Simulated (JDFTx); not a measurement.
Input of a JDFTx 1.7.0 (patched build) run:

bands.in

```
lattice \
    7.9179524622     0.0000000000     0.0000000000 \
    0.0000000000     7.9179524622     0.0000000000 \
    0.0000000000     0.0000000000     7.9179524622
coords-type Cartesian
ion Sr     0.0000000000     0.0000000000     0.0000000000 1
ion B      3.9589762311     6.2789363025     3.9589762311 1
ion B      3.9589762311     1.6390161597     3.9589762311 1
ion B      6.2789363025     3.9589762311     3.9589762311 1
ion B      1.6390161597     3.9589762311     3.9589762311 1
ion B      3.9589762311     3.9589762311     6.2789363025 1
ion B      3.9589762311     3.9589762311     1.6390161597 1

ion-species pseudo/Sr.upf
ion-species pseudo/B.upf
elec-cutoff 38 304
elec-ex-corr gga-PBEsol
elec-smearing Fermi 0.0018374661
elec-n-bands 21
electronic-minimize nIterations 30 energyDiffThreshold 1e-06
davidson-band-ratio 1.3
forces-output-coords Cartesian
include path.kpoints
symmetries none
fix-electron-density run.$VAR

dump-name bands.$VAR
dump End Ecomponents EigStats BandEigs Kpoints Forces
```

Contents of path.kpoints:

```
kpoint +0.0000000000 +0.0000000000 +0.0000000000 0.020000000000
kpoint +0.0000000000 +0.0833333333 +0.0000000000 0.020000000000
kpoint +0.0000000000 +0.1666666667 +0.0000000000 0.020000000000
kpoint +0.0000000000 +0.2500000000 +0.0000000000 0.020000000000
kpoint +0.0000000000 +0.3333333333 +0.0000000000 0.020000000000
kpoint +0.0000000000 +0.4166666667 +0.0000000000 0.020000000000
kpoint +0.0000000000 +0.5000000000 +0.0000000000 0.020000000000
kpoint +0.0833333333 +0.5000000000 +0.0000000000 0.020000000000
kpoint +0.1666666667 +0.5000000000 +0.0000000000 0.020000000000
kpoint +0.2500000000 +0.5000000000 +0.0000000000 0.020000000000
kpoint +0.3333333333 +0.5000000000 +0.0000000000 0.020000000000
kpoint +0.4166666667 +0.5000000000 +0.0000000000 0.020000000000
kpoint +0.5000000000 +0.5000000000 +0.0000000000 0.020000000000
kpoint +0.4444444444 +0.4444444444 +0.0000000000 0.020000000000
kpoint +0.3888888889 +0.3888888889 +0.0000000000 0.020000000000
kpoint +0.3333333333 +0.3333333333 +0.0000000000 0.020000000000
kpoint +0.2777777778 +0.2777777778 +0.0000000000 0.020000000000
kpoint +0.2222222222 +0.2222222222 +0.0000000000 0.020000000000
kpoint +0.1666666667 +0.1666666667 +0.0000000000 0.020000000000
kpoint +0.1111111111 +0.1111111111 +0.0000000000 0.020000000000
kpoint +0.0555555556 +0.0555555556 +0.0000000000 0.020000000000
kpoint +0.0000000000 +0.0000000000 +0.0000000000 0.020000000000
kpoint +0.0454545455 +0.0454545455 +0.0454545455 0.020000000000
kpoint +0.0909090909 +0.0909090909 +0.0909090909 0.020000000000
kpoint +0.1363636364 +0.1363636364 +0.1363636364 0.020000000000
kpoint +0.1818181818 +0.1818181818 +0.1818181818 0.020000000000
kpoint +0.2272727273 +0.2272727273 +0.2272727273 0.020000000000
kpoint +0.2727272727 +0.2727272727 +0.2727272727 0.020000000000
kpoint +0.3181818182 +0.3181818182 +0.3181818182 0.020000000000
kpoint +0.3636363636 +0.3636363636 +0.3636363636 0.020000000000
kpoint +0.4090909091 +0.4090909091 +0.4090909091 0.020000000000
kpoint +0.4545454545 +0.4545454545 +0.4545454545 0.020000000000
kpoint +0.5000000000 +0.5000000000 +0.5000000000 0.020000000000
kpoint +0.4500000000 +0.5000000000 +0.4500000000 0.020000000000
kpoint +0.4000000000 +0.5000000000 +0.4000000000 0.020000000000
kpoint +0.3500000000 +0.5000000000 +0.3500000000 0.020000000000
kpoint +0.3000000000 +0.5000000000 +0.3000000000 0.020000000000
kpoint +0.2500000000 +0.5000000000 +0.2500000000 0.020000000000
kpoint +0.2000000000 +0.5000000000 +0.2000000000 0.020000000000
kpoint +0.1500000000 +0.5000000000 +0.1500000000 0.020000000000
kpoint +0.1000000000 +0.5000000000 +0.1000000000 0.020000000000
kpoint +0.0500000000 +0.5000000000 +0.0500000000 0.020000000000
kpoint +0.0000000000 +0.5000000000 +0.0000000000 0.020000000000
kpoint +0.5000000000 +0.5000000000 +0.0000000000 0.020000000000
kpoint +0.5000000000 +0.5000000000 +0.0833333333 0.020000000000
kpoint +0.5000000000 +0.5000000000 +0.1666666667 0.020000000000
kpoint +0.5000000000 +0.5000000000 +0.2500000000 0.020000000000
kpoint +0.5000000000 +0.5000000000 +0.3333333333 0.020000000000
kpoint +0.5000000000 +0.5000000000 +0.4166666667 0.020000000000
kpoint +0.5000000000 +0.5000000000 +0.5000000000 0.020000000000
```

Potentials or basis: PseudoDojo-SR-PBEsol-0.4.1-standard with smoothed tails.

Run with:

```sh
$ jdftx -c 1 -i bands.in -o bands.out
```

Q: What does it give for the band gap along the path?

A: 0.09 eV, direct.

Levels at the corners of the path, in eV from the valence-band top:
```csv
point,band 12,band 13,band 14,band 15,band 16,band 17
Γ,-0.35,-0.35,-0.35,3.06,3.06,3.06
X,-2.04,-1.44,0.00,0.09,3.75,3.75
M,-2.58,-1.16,-1.16,3.54,3.54,5.35
Γ,-0.35,-0.35,-0.35,3.06,3.06,3.06
R,-0.84,-0.84,-0.84,5.10,5.53,6.90
X,-2.04,-1.44,0.00,0.09,3.75,3.75
M,-2.58,-1.16,-1.16,3.54,3.54,5.35
R,-0.84,-0.84,-0.84,5.10,5.53,6.90
```

Caveat: the top bands aren't converged at some points of the path.

**Experimental background.**

“Bulk Band Gaps in Divalent Hexaborides”, 2001, arxiv:cond-mat/0107429 reports, for a bulk crystal of SrB6: band gap 1.15 ± 0.1 eV.

A measured gap of SrB6 is 1.15 eV (“Bulk Band Gaps in Divalent Hexaborides”, 2001, arxiv:cond-mat/0107429); the calculated 0.09 eV misses it by -1.06 eV. So large a miss can be the level of theory's own, or it may mean another phase, state or a wrong row. Spin-orbit coupling on Sr is left out. The value is that of PBEsol, without temperature or zero-point motion. Semilocal functionals fall short of measured gaps as a rule.

Run time: the PBEsol band structure behind this (7 atoms in its input) took 2.1 min on one thread of Arm Neoverse V1. The host was shared, so the time is rough.
